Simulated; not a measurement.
ZnNi (P4/mmm), two-dimensional strain map

All numbers below come from DFT PBE, scalar-relativistic, plane waves, PAW. Cutoff 420 eV, Γ-centred 22×22×18 k-points, Gaussian smearing of 0.15 eV. No spin polarisation. A magnetic state may lie lower. Energies are free energies at this smearing, counted from the undisturbed cell; pressure is positive in compression.

Reference structure (relaxed at this level; it needn't be the usual structure):

```
Zn Ni
1.0
     2.71344    0.00000    0.00000
     0.00000    2.71344    0.00000
     0.00000    0.00000    3.27958
Zn Ni
1 1
Direct
  0.50000 0.50000 0.50000
  0.00000 0.00000 0.00000
```

The cell is strained by p along both x and y and by q along z, fractional coordinates fixed. Points are written (p, q).

Energy above the undisturbed cell in meV/atom (a dash: not computed):

```
 p \ q  -0.030  -0.015  0.000  0.015  0.030
-0.030       ?       ?   23.0      ?    9.7
-0.015    22.1       ?    5.5    2.2    2.0
 0.000     6.4     1.6    0.0    1.3    5.4
 0.015     2.1       –    5.1      –   18.5
 0.030     7.8    12.3   19.3   28.6   40.1
```

Task: Fill in the withheld energies.

Result: (-0.030, -0.030): 50.9; (-0.030, -0.015): 35.0; (-0.030, 0.015): 14.7; (-0.015, -0.015): 12.0.

Cost: 23 runs of about 13 core-minutes in all, on Arm Neoverse N1 (shared hosts).